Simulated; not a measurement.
# CsAu: convergence with basis error

Input of the first run (basis error 0.03 eV/atom); the others differ in this setting and in those tied to it:

File input.yaml:

```yaml
crystal:
  lattice:
    - [4.258, 0.0, 0.0]
    - [0.0, 4.258, 0.0]
    - [0.0, 0.0, 4.258]
  atoms:
    - { symbol: Au, position: [-0.002476, -0.010085, 0.002525] }
    - { symbol: Cs, position: [0.485214, 0.506133, 0.504271] }
kpoints:
  mp_grid: { grid: [4, 4, 4] }
scf:
  occupations: { method: fermi_dirac, width: 0.05 }
hamiltonian:
  xc: pbe
  pseudopotentials: { kind: all_electron, lapw: { basis_error: 0.03 } }
output:
  forces: true
  stress: true
  eigenvalues: true
```

Potentials or basis: all-electron LAPW, scalar-relativistic.

The run is started by

```sh
$ dft run input.yaml --threads 1 --pin off --max-ram 3072MiB --backend cpu --events-out ev --progress --plain --runs-dir out
```

The cell isn't the ideal one: atoms moved at random, drawn with an rms of 0.1 Å.

Hardware: 1 thread of Arm Neoverse V1, with other jobs on the host.

The values tried are 0.03 eV/atom, 0.01 eV/atom, 0.003 eV/atom, 0.001 eV/atom, 0.0003 eV/atom, 0.0001 eV/atom, loosest first. From which on does the energy stay within 1 meV/atom of the tightest run that finished?

From 0.003 eV/atom on.

| basis error | energy less the tightest run, at zero smearing (meV/atom) | SCF cycles | CPU time (s) | peak memory (GiB) |
| --- | --- | --- | --- | --- |
| 0.03 eV/atom | 6.67 | 9 | 11 | 0.23 |
| 0.01 eV/atom | 2.12 | 9 | 13 | 0.25 |
| 0.003 eV/atom | 0.67 | 9 | 16 | 0.27 |
| 0.001 eV/atom | 0.20 | 9 | 19 | 0.29 |
| 0.0003 eV/atom | 0.04 | 9 | 26 | 0.32 |
| 0.0001 eV/atom | 0.00 | 9 | 30 | 0.34 |

The tightest run that finished is the yardstick and may itself not be fully converged.

Caveat, for the tightest run too: spin-orbit coupling is left out, which moves the levels of the heavy elements.

The runs don't all hold the same shells in valence.
